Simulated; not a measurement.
# Au (Fm-3m): settings compared

The runs below take Au through band structure, single point, equation of state, with r2SCAN, rPW86-PBE.

All numbers are computed with an electronic-structure code; they aren't measurements. Logs are shortened: lines on timing, memory, paths and dates and some standing lists are left out, and cuts for length are marked.

## 1. The structure

Symmetry: Fm-3m, No. 225, cubic system. The conventional cell has a = 4.070 Å, b = 4.070 Å, c = 4.070 Å, α = 90.00°, β = 90.00°, γ = 90.00°. Au (site symmetry m-3m) is surrounded by 12 Au at 2.88 Å.

## 2. Band structure, r2SCAN, spin-orbit coupling, no magnetisation

The input, input.yaml:

```yaml
crystal:
  lattice:
    - [0.0, 2.035, 2.035]
    - [2.035, 0.0, 2.035]
    - [2.035, 2.035, 0.0]
  atoms:
    - { symbol: Au, position: [0.0, 0.0, 0.0] }
hamiltonian:
  xc: r2scan
  pseudopotentials: { kind: paw_fr }
magnetization:
  noncollinear: true
  spin_orbit: true
kpoints:
  mp_grid: { grid: [11, 11, 11] }
  band_path:
    path:
      - [[0.0, 0.0, 0.0], [0.5, 0.0, 0.5], [0.5, 0.25, 0.75], [0.375, 0.375, 0.75], [0.0, 0.0, 0.0], [0.5, 0.5, 0.5], [0.625, 0.25, 0.625], [0.5, 0.25, 0.75], [0.5, 0.5, 0.5], [0.375, 0.375, 0.75]]
      - [[0.625, 0.25, 0.625], [0.5, 0.0, 0.5]]
    npoints: 14
scf:
  occupations: { method: fermi_dirac, width: 0.05 }
  n_extra_bands: 6
output:
  forces: true
  stress: true
  eigenvalues: true
  fatbands: false
```

Potentials or basis: built-in PAW.

The run is started by

```sh
$ dft run input.yaml --threads 2 --pin off --max-ram 5120MiB --backend cpu --events-out ev --progress --plain --runs-dir out
```

The program printed:

```text
Warning: RAYON_NUM_THREADS=2 ignored (pool sized by the plan → 2); use --threads N
scf.n_extra_bands = 6 over 19 filled bands (N_el = 19.0): the run solves 25 bands
Engine: dft, x86_64-unknown-linux-gnu
Pseudopotentials: kind: paw_fr
Pseudopotential: Au, paw_fr, valence charge 19, recommended cutoff 500 eV (meta_gga), Au.paw#standard-fr
Functional definition: r2SCAN
  parameter k0 = 0.174
  parameter k1 = 0.065
  parameter a1 = 4.9479
  exchange = r2scan_x(k0 = k0, k1 = k1, a1 = a1)
  correlation = r2scan_c
non-collinear run that drives no moment, with spin-orbit: no starting moment large enough to seed its density (crystal.atoms[].spin), no starting occupations that ask for one, no magnetisation constraint and no magnetic field, so the semilocal B_xc is pinned to zero
Crystal: 1 atoms, lattice volume = 16.855 Å³
Basis set: ecut = 500 eV, 411 PW (Γ), exchange–correlation on 96×96×96 points (64 copies of the dense FFT grid, shifted against one another)
Bands: 25, of which v1, the nominal top of the filled ones, is band 19 counted from 1 (18 counted from 0)
Symmetry: 48 space group operations + 48 with time reversal
Magnetic group: BNS 225.117 (UNI 1619), of the structure as read, at distance tolerance 2.6e-5 Å
k-points: 56 of 1331
Projection manifold: j_resolved (fully-relativistic pseudo-atomic orbitals)
Non-local potential: Au, projectors of the file, l = 0: 3, l = 1: 4, l = 2: 4, l = 3: 2
PAW form: soft (Blöchl's): semilocal exchange-correlation on the pseudo side does not see the compensation charge
PAW frozen core: Au, regenerated for the run's functional (the file was generated under x = pbe(κ = 0.804, μ = 0.2195149727645171), c = pbe(β = 0.06672455060314922))
PAW one-centre angular grid: Au, 590 points (default); XC on 160 Gauss nodes
Initial density: superposition of atomic densities (chi_scale 0.1, normalization cell)
Initial wavefunctions: pseudopotential atomic-orbital guess
Functional: x = r2scan, c = r2scan; τ floored in thin density (d = 2e-4 eV/Å³)
iter 1 solved again at ethr=2.54e-3 eV; its pass at ethr=3.10e-3 eV (dr2=4.82e-1 eV) is discarded
SCF iter   1: F=—  HF=-13138.642293 eV  |F-HF|=—  |Δ(HF+E_count)|=         —  Δρ=5.13e-2  dr2=4.87e-1  dr2_τ=3.70e-3  dr2_m=0.00e0 (ungated)  ethr=2.54e-3  |M|=0.00e0 ∫|m|=0.00e0 μB  |m|>n=0.0e0 m-floor=0.0e0 τ_xc=0.0e0  β_m=0.30  ⟨swp⟩=1.0  Hψ=8977  notcnv=0
preconditioner: auto → none  [metal: Δε(μ)=0.091 eV  Ē_g=13.848 eV  σ=0.050 eV  W_gap=0.42  n_scr=8 (ndim 8)  ℏωp=30.0 eV  f_vac=0.000  D(μ)=0.38/eV (n_scr^D=0)  sad-step TF]
SCF iter   2: F=—  HF=-13138.558652 eV  |F-HF|=—  |Δ(HF+E_count)|=   8.36e-2  Δρ=3.44e-2  dr2=2.18e-1  dr2_τ=1.98e-3  dr2_m=0.00e0 (ungated)  ethr=2.54e-3  |M|=0.00e0 ∫|m|=0.00e0 μB  |m|>n=0.0e0 m-floor=0.0e0 τ_xc=0.0e0  β_m=0.58  ⟨swp⟩=1.9  Hψ=1594  notcnv=0
SCF iter   3: F=—  HF=-13138.535418 eV  |F-HF|=—  |Δ(HF+E_count)|=   2.32e-2  Δρ=6.75e-3  dr2=6.50e-3  dr2_τ=1.12e-4  dr2_m=0.00e0 (ungated)  ethr=1.15e-3  |M|=0.00e0 ∫|m|=0.00e0 μB  |m|>n=0.0e0 m-floor=0.0e0 τ_xc=0.0e0  β_m=0.79  ⟨swp⟩=2.1  Hψ=2375  notcnv=0  defer=17
SCF iter   4: F=—  HF=-13138.538812 eV  |F-HF|=—  |Δ(HF+E_count)|=   3.39e-3  Δρ=3.16e-3  dr2=1.74e-3  dr2_τ=2.80e-5  dr2_m=0.00e0 (ungated)  ethr=3.42e-5  |M|=0.00e0 ∫|m|=0.00e0 μB  |m|>n=0.0e0 m-floor=0.0e0 τ_xc=0.0e0  β_m=0.75  ⟨swp⟩=2.1  Hψ=2837  notcnv=0  defer=32
SCF iter   5: F=—  HF=-13138.538328 eV  |F-HF|=—  |Δ(HF+E_count)|=   4.84e-4  Δρ=4.47e-4  dr2=3.33e-5  dr2_τ=5.21e-7  dr2_m=0.00e0 (ungated)  ethr=9.14e-6  |M|=0.00e0 ∫|m|=0.00e0 μB  |m|>n=0.0e0 m-floor=0.0e0 τ_xc=0.0e0  β_m=0.88  ⟨swp⟩=2.0  Hψ=1933  notcnv=0  defer=32
SCF iter   6: F=—  HF=-13138.538331 eV  |F-HF|=—  |Δ(HF+E_count)|=   3.60e-6  Δρ=9.30e-5  dr2=1.41e-6  dr2_τ=1.03e-8  dr2_m=0.00e0 (ungated)  ethr=1.75e-7  |M|=0.00e0 ∫|m|=0.00e0 μB  |m|>n=0.0e0 m-floor=0.0e0 τ_xc=0.0e0  β_m=0.88  ⟨swp⟩=2.4  Hψ=2282  notcnv=0  defer=32
SCF iter   7: F=-13138.538331 eV  HF=-13138.538331 eV  |F-HF|=4.21e-9  |Δ(HF+E_count)|=   3.38e-7  Δρ=6.75e-6  dr2=8.15e-9  dr2_τ=5.85e-11  dr2_m=0.00e0 (ungated)  ethr=5.26e-10  |M|=0.00e0 ∫|m|=0.00e0 μB  |m|>n=0.0e0 m-floor=0.0e0 τ_xc=0.0e0  ⟨swp⟩=5.9  Hψ=6110  notcnv=0
SCF 1 converged in 7 iterations: F = -13138.538331 eV  dr2 = 8.15e-9
NSCF: frozen V_eff on 142 k-points
SCF converged after 7 iterations
Magnetization: |M| = 0.0000 μB,  M = (+0.0000, +0.0000, +0.0000) μB
Absolute magnetization: 0.0000 μB (∫|m|)
  site 0: m = (+0.0000, +0.0000, +0.0000) μB, |m| = 0.0000 μB  (R = 1.19 Å)
Free energy (F): -13138.538331 eV
Harris-Foulkes:  -13138.538331 eV  (|F-HF|=4.21e-9)
Internal energy: -13138.536700 eV  (E = F + TS)
E sigma→0 (E₀):  -13138.537516 eV
Entropy (-TS):   -0.001631 eV (-1.631 meV/atom)
Fermi energy:    20.888886 eV
--- Per-component energies (eV) ---
  E_band       = -227.710509
  E_kinetic    = 606.036377
  E_local      = -1686.303247  (includes V_loc(G=0)·N_el)
  E_nonlocal   = 62.328160
  E_hartree    = 722.981223
  E_xc         = -218.808928
  E_vxc        = -307.813637  (∫ρ·V_xc dr)
  E_paw        = -9696.645847  (= ΣΔE_a)
  E_vpaw       = -368.913341  (= ΣTr[D̂ρ^β])
  E_aug_tail   = 0.000640  (compensation charges beyond the density's cutoff)
  E_vtau       = 20.996906  (kinetic-family band-sum trace: ∫τ·v_τ [+ j·A + Jᵃ·Aᵃ] dr)
  E_ewald      = -2927.931232
  E_core_change = -0.193846  (= ΣΔE_core)
  E_smearing   = -0.001631  (= −TS)
  E_closure    = 0.000000  (closes the sum)
  Σ components = -13138.538331   (vs F -13138.538331, Δ=0.00e0)
--- Forces (eV/Å), atoms counted from 1 ---
  atom   1  Au     0.00000000    -0.00000000    -0.00000000
  max |Σ_I F_I| component: 1.38e-25 eV/Å
--- Stress (GPa, compression-positive) ---
        5.265522      -0.000000       0.000000
       -0.000000       5.265522       0.000000
        0.000000       0.000000       5.265522
  P = ⅓ Tr σ = 5.2655 GPa (52.655 kbar)
--- Band table (eV; the first three rows and the last of 56) ---
  k-point 0: bands = ["-86.7107", "-86.7107", "-49.6655", "-49.6655", "-33.2689", "-33.2689", "-33.2689", "-33.2689", "10.5939", "10.5939", "15.1706", "15.1706", "15.1706", "15.1706", "16.3707", "16.3707", "17.6214", "17.6214", "17.6214", "17.6214", "35.9245", "35.9245", "39.2458", "39.2458", "40.3548"]
  k-point 1: bands = ["-86.7096", "-86.7096", "-49.6696", "-49.6696", "-33.2879", "-33.2879", "-33.2728", "-33.2728", "10.8929", "10.8929", "15.1701", "15.1701", "15.2159", "15.2159", "16.4212", "16.4212", "17.5308", "17.5308", "17.6412", "17.6412", "36.2520", "36.2520", "38.2275", "38.2275", "40.0861"]
  k-point 2: bands = ["-86.7066", "-86.7066", "-49.6804", "-49.6804", "-33.3384", "-33.3384", "-33.2833", "-33.2833", "11.7041", "11.7041", "15.1750", "15.1750", "15.2817", "15.2817", "16.6122", "16.6122", "17.3637", "17.3637", "17.7785", "17.7785", "35.0346", "35.0346", "37.1489", "37.1489", "40.6281"]
  k-point 55: bands = ["-86.6922", "-86.6922", "-49.7325", "-49.7325", "-33.4889", "-33.4889", "-33.4216", "-33.4216", "14.2955", "14.2955", "14.7776", "14.7776", "15.6097", "15.6097", "17.4250", "17.4250", "18.9640", "18.9640", "25.2678", "25.2678", "26.7509", "26.7509", "28.2230", "28.2230", "31.5064"]
```

bands.tsv:

```text
[... 163 lines left out ...]
```

Wall time 8.7 s (2 threads of Intel Xeon Platinum 8488C (Sapphire Rapids), shared host); peak memory 0.48 GiB.

What came out:

```yaml
Free_energy: -13138.5383 eV
Pressure: 5.3 GPa
Band_gap_on_the_k_mesh: none (metal or under the smearing width)
```

Levels at the corners of the path, in eV from the Fermi level:
| point | band 14 | band 15 | band 16 | band 17 | band 18 | band 19 | band 20 | band 21 | band 22 | band 23 |
| --- | --- | --- | --- | --- | --- | --- | --- | --- | --- | --- |
| Γ | -5.72 | -4.52 | -4.52 | -3.27 | -3.27 | -3.27 | -3.27 | 15.04 | 15.04 | 18.36 |
| X | -2.52 | -2.27 | -2.27 | -1.25 | -1.25 | 0.84 | 0.84 | 6.10 | 6.10 | 9.69 |
| W | -5.41 | -3.50 | -3.50 | -1.82 | -1.82 | 4.95 | 4.95 | 5.80 | 5.80 | 7.11 |
| K | -4.26 | -3.24 | -3.24 | -2.16 | -2.16 | 3.94 | 3.94 | 4.79 | 4.79 | 7.77 |
| Γ | -5.72 | -4.52 | -4.52 | -3.27 | -3.27 | -3.27 | -3.27 | 15.04 | 15.04 | 18.36 |
| L | -4.66 | -2.55 | -2.55 | -1.84 | -1.84 | -1.07 | -1.07 | 3.25 | 3.25 | 14.54 |
| U | -4.26 | -3.24 | -3.24 | -2.16 | -2.16 | 3.94 | 3.94 | 4.79 | 4.79 | 7.77 |
| W | -5.41 | -3.50 | -3.50 | -1.82 | -1.82 | 4.95 | 4.95 | 5.80 | 5.80 | 7.11 |
| L | -4.66 | -2.55 | -2.55 | -1.84 | -1.84 | -1.07 | -1.07 | 3.25 | 3.25 | 14.54 |
| K | -4.26 | -3.24 | -3.24 | -2.16 | -2.16 | 3.94 | 3.94 | 4.79 | 4.79 | 7.77 |
| U | -4.26 | -3.24 | -3.24 | -2.16 | -2.16 | 3.94 | 3.94 | 4.79 | 4.79 | 7.77 |
| X | -2.52 | -2.27 | -2.27 | -1.25 | -1.25 | 0.84 | 0.84 | 6.10 | 6.10 | 9.69 |

Caveat: the PAW data sets come from PBE, with cores solved anew for the run's functional, which leaves a small shift of forces and pressure.

(Part 1 of 2 ends here.)
